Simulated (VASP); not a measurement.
Here is a VASP 6.6.1 calculation.

Contents of INCAR:

```
SYSTEM = PtSeS
  PREC = Accurate
  ENCUT = 520
  EDIFF = 1E-6
  ISMEAR = -1
  SIGMA = 0.02
  LREAL = .False.
  LASPH = .True.
  NELM = 100
  ALGO = Normal
  ISIF = 2
  LWAVE = .False.
  LCHARG = .False.
  GGA = PE
  IVDW = 12
  NBANDS = 18
```

Contents of KPOINTS:

```
regular mesh
0
Gamma
  12 12 4
  0 0 0
```

File POSCAR:

```
PtSeS
1.0
    3.6780457887      0.0000000000      0.0000000000
   -1.8390228944      3.1852810893      0.0000000000
    0.0000000000      0.0000000000      4.7187420276
Pt Se S
1 1 1
Direct
    0.3333333333      0.6666666667      0.0092556019
    0.0000000000      0.0000000000      0.7314993753
    0.6666666667      0.3333333333      0.2592450228
```

Potentials or basis: VASP PAW PBE potentials, release 64 (Pt, Se, S).

Command:

```console
$ cat potpaw_PBE.64/Pt/POTCAR potpaw_PBE.64/Se/POTCAR potpaw_PBE.64/S/POTCAR > POTCAR
$ mpirun -np 1 vasp_std > vasp.out
```

Task: Estimate the band gap on the k mesh.

Result: None (metal or under the smearing width).

Task: Estimate the dispersion energy per atom.

Result: -0.474 eV.

Forces in eV/Å, atoms in the order of the input:
```
Pt   0.000  0.000  0.025
Se   0.000  0.000  0.001
S    0.000  0.000 -0.026
```

 Spin-orbit coupling is left out, which matters for the levels of Pt.

The PBE+D3(BJ) single point behind this (3 atoms in its input) took 24 s (wall time) on one MPI rank of AMD EPYC 9R45 (Zen 5). The host was shared with other jobs, which can slow a run.
